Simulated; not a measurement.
**LaSb2**

Method: PBE, scalar-relativistic; no spin polarisation; PAW, 420 eV, Γ-centred 6×6×2 mesh, 0.05 eV Gaussian smearing. The datasets are the program's generated set soft_2.

```
La Sb
1.0
     3.18323   -3.12624    0.00000
     3.18323    3.12624    0.00000
     0.00000    0.00000   18.72160
La Sb
4 8
Direct
  0.63436 0.36564 0.89067
  0.36564 0.63436 0.10933
  0.86564 0.13436 0.39067
  0.13436 0.86564 0.60933
  0.62966 0.37034 0.56272
  0.37034 0.62966 0.43728
  0.87034 0.12966 0.06272
  0.12966 0.87034 0.93728
  0.61964 0.88036 0.75000
  0.88036 0.61964 0.25000
  0.38036 0.11964 0.25000
  0.11964 0.38036 0.75000
```

The chain of runs began from a structure of the Materials Project database, expanded in volume; all values here are this work's own. Such entries can be computed or ordered models and not known phases.

Q: Which orbitals carry the states at the Fermi level, and how many states are there?

A: Within 0.1 eV of it: Sb 5p 66 %, La 5d 21 % (shares among the projected shells). The Fermi level sits on a steep edge: the density of states is 5.2, 3.7 and 2.9 states/eV per cell at −0.1, 0 and +0.1 eV.

Density of states (tetrahedra, averaged over 0.5 eV; states/eV per cell of 12 atoms; energy in eV from the Fermi level; projections on Löwdin-orthogonalised atomic orbitals, summed over sites):

```
    E  total  La 4f  Sb 5p  La 5d  Sb 5s  La 6s
-4.60    0.4    0.0    0.3    0.0    0.0    0.0
-4.10    2.0    0.0    1.7    0.2    0.1    0.0
-3.60    4.4    0.0    3.4    0.5    0.1    0.3
-3.10    6.0    0.0    4.4    0.7    0.2    0.5
-2.60    9.1    0.1    6.7    1.4    0.3    0.4
-2.10    9.3    0.1    6.7    1.6    0.3    0.3
-1.60   12.5    0.2    8.5    3.0    0.3    0.2
-1.10    9.9    0.2    6.4    2.9    0.2    0.1
-0.60   12.3    0.5    7.6    3.5    0.2    0.2
-0.10    6.6    0.4    4.3    1.5    0.2    0.0
 0.40    2.9    0.3    1.8    0.6    0.2    0.0
 0.90    4.7    0.7    2.0    1.6    0.2    0.0
 1.40    8.1    2.3    2.7    2.3    0.4    0.1
 1.90   26.5   18.1    1.7    5.1    0.3    0.3
 2.40   82.3   74.8    1.4    4.7    0.5    0.2
 2.90   21.1    9.2    3.1    7.0    0.8    0.3
 3.40   14.2    2.2    2.7    7.7    0.7    0.2
```

These numbers lack spin–orbit coupling.

Run time: the PBE single point behind this (12 atoms in its input) took 46 s on 4 threads of Intel Xeon 6975P-C (Granite Rapids), with a peak memory of 3.2 GiB. Command: `dft run input.yaml --threads 4 --pin off --max-ram 8192MiB --backend cpu --events-out ev --progress --plain --runs-dir out`. The host was shared, and the program was a development build.
